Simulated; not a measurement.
# W as a strained film

Level of theory: DFT PBE, scalar-relativistic, plane waves, PAW. Settings: 420 eV cutoff, 16×16×16 k-mesh, Gaussian smearing of 0.10 eV, no spin polarisation.

Starting point, cell and atoms relaxed:

```xyz
2
Lattice="3.1836 0.0000 0.0000 0.0000 3.1836 0.0000 0.0000 0.0000 3.1836" Properties=species:S:1:pos:R:3 pbc="T T T"
W     0.0000    0.0000    0.0000
W     1.5918    1.5918    1.5918
```

The a-b plane is strained alike in both directions, as on a substrate, while c and the atoms relax within the symmetry that the strain leaves. Stress is positive in compression; energies are free energies at the smearing used, per atom. In a metal the modulus and the response of c depend on the k mesh and the smearing, and in simple metals such as Al they can be off by tens of per cent.

Spin–orbit coupling is left out, which can shift energies with elements as heavy as these.

```csv
strain (%),c (Å),σ in plane (GPa),ΔE (meV/atom)
-3.0,3.2679,17.78,51.34
-2.0,3.2389,11.41,22.11
-1.0,3.2117,5.38,5.32
+0.0,3.1836,0.04,0.00
+1.0,3.1573,-5.03,5.03
+2.0,3.1355,-10.22,20.44
+3.0,3.1147,-15.05,46.14
```

**Question.** Get the biaxial modulus twice, from the stresses and from the energies of the innermost pair.

**Answer.** From stress: M = −Δσ/Δε = (5.38 − (-5.03)) / 0.020 = 521 GPa. Two in-plane directions each store σε/2, so the energy density is Mε²: M = (mean ΔE)/(V ε²) = 5.18 meV / (16.133 Å³ × 0.010²) × 0.16022 GPa Å³/meV = 514 GPa. The two agree.

**Question.** How well does Mε², with M from the stresses, predict the outermost points?

**Answer.** 47.2 meV predicted against 51.3 computed at -3.0 %; 47.2 meV predicted against 46.1 computed at +3.0 %. Compression costs more than stretching, the usual sign of bonds that stiffen as they shorten.

**Question.** How does c respond, and up to what thickness can a film with 1 % or 2 % misfit stay coherent on a thick substrate?

**Answer.** c answers with ε_c = −0.85 ε. In an isotropic solid that ratio is 2ν/(1 − ν), so ν = r/(2 + r) = 0.30. A film of thickness h stores Mε²h per area, 52.1 mJ/m² per nm at 1 %. The Matthews–Blakeslee balance for pure edge misfit dislocations, h = b/(8πf(1 + ν)) × (ln(h/b) + 1), with b taken as the in-plane vector a = 3.18 Å, solved by iteration, gives 3.2 nm at f = 1 % and 1.1 nm at 2 %. This is an isotropic estimate in which the moduli cancel; the real Burgers vector, glide system, anisotropy and slow kinetics can shift it by a factor of a few, mostly upward.

Cost: 7 runs of about 3.1 core-minutes in all, on Intel Xeon 6975P-C (Granite Rapids) (shared hosts).